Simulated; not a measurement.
The system is SrSi3Au.

```xyz
5
Lattice="-2.2138 2.2138 4.9549 2.2138 -2.2138 4.9549 2.2138 2.2138 -4.9549" Properties=species:S:1:pos:R:3 pbc="T T T"
Au    0.0000    0.0000    6.2752
Sr    0.0000    0.0000    9.9005
Si    0.0000    2.2138    2.5352
Si    2.2138    0.0000    2.5352
Si    0.0000    0.0000    3.7512
```

The cell is a database's computed one.

* Program: an electronic-structure code
* Task: relaxation of cell and atoms
* Functional: PBEsol
* Potentials or basis: built-in PAW
* Cutoff: 420 eV (not typed: the program's choice for these potentials)
* k mesh: 9 × 9 × 9
* Occupations: fermi-dirac, width 0.05 eV
* Spin: no spin polarisation

At the start: volume 19.43 Å³/atom.

**Question.** Where does the relaxation end?

**Answer.** It ends after 5 steps and the volume is 18.99 Å³/atom (-2.2 %); space group I4mm (No. 107, to 0.05 Å).

The path:
| step | energy change (eV) | largest force (eV/Å) | volume (Å³) |
| --- | --- | --- | --- |
| 1 | 0.0000 | 0.1746 | 97.13 |
| 2 | -0.0164 | 0.0548 | 94.65 |
| 3 | -0.0170 | 0.0216 | 94.94 |
| 4 | -0.0171 | 0.0093 | 94.95 |
| 5 | -0.0167 | 0.0096 | 94.95 |

Final structure:
```xyz
5
Lattice="-2.1909 2.1909 4.9456 2.1909 -2.1909 4.9456 2.1909 2.1909 -4.9456" Properties=species:S:1:pos:R:3 pbc="T T T"
Au    0.0000    0.0000    6.2550
Sr    0.0000    0.0000    9.8720
Si    0.0000    2.1909    2.5287
Si    2.1909    0.0000    2.5287
Si    0.0000    0.0000    3.7663
```

Caveat: the plane-wave basis is chosen anew once the cell has moved, so the energies of steps on either side of that aren't comparable; the PAW data sets come from PBE, with cores solved anew for the run's functional, which leaves a small shift of forces and pressure.

A run of the PBEsol cell relaxation behind this (5 atoms in its input) took 75 s on one thread of Intel Xeon at 2.3 GHz, with a peak memory of 0.51 GiB. Launch command: `dft run input.yaml --threads 1 --pin off --max-ram 3584MiB --backend cpu --events-out ev --progress --plain --runs-dir out`. The host was shared, and the program was a development build.
